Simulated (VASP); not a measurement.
**Hg: equation of state with PBE**

Crystal: Hg.

```
Hg
1.0
     3.46181    0.00000    0.00000
    -1.73090    2.99802    0.00000
     0.00000    0.00000    5.48755
Hg
2
Direct
  0.33333 0.66667 0.25000
  0.66667 0.33333 0.75000
```

* Program: VASP 6.6.1
* Task: equation of state
* Functional: PBE
* Potentials or basis: VASP PAW PBE potentials, release 64 (Hg)
* Cutoff: 520 eV
* k mesh: 9 × 9 × 5
* Occupations: fermi-dirac, width 0.05 eV
* Spin: no spin polarisation

- Equilibrium volume: 31.68 Å³/atom (rough: see the caveat)
- Bulk modulus at fixed shape and positions: 9.7 GPa (rough)

Energy against volume, from the lowest point:
```
volume (Å³/atom)  energy (meV/atom)
          26.768              24.72
          27.337              18.38
          27.907              13.10
          28.476               8.64
          29.046               4.93
          29.615               2.06
          30.185               0.00
```

All runs of the series together: 3.1 min on 1 thread of Intel(R) Xeon(R) Platinum 8559C (Emerald Rapids) (shared host).

Caveat: the fit is doubtful: noisy points or a state that changes with volume; the minimum lies near or beyond the end of the volumes run; the cell was scaled at fixed shape and fractional positions, which overstates the stiffness of a crystal with free parameters, most of all of layers and chains. The run has no spin-orbit coupling, so splittings on Hg are missing.
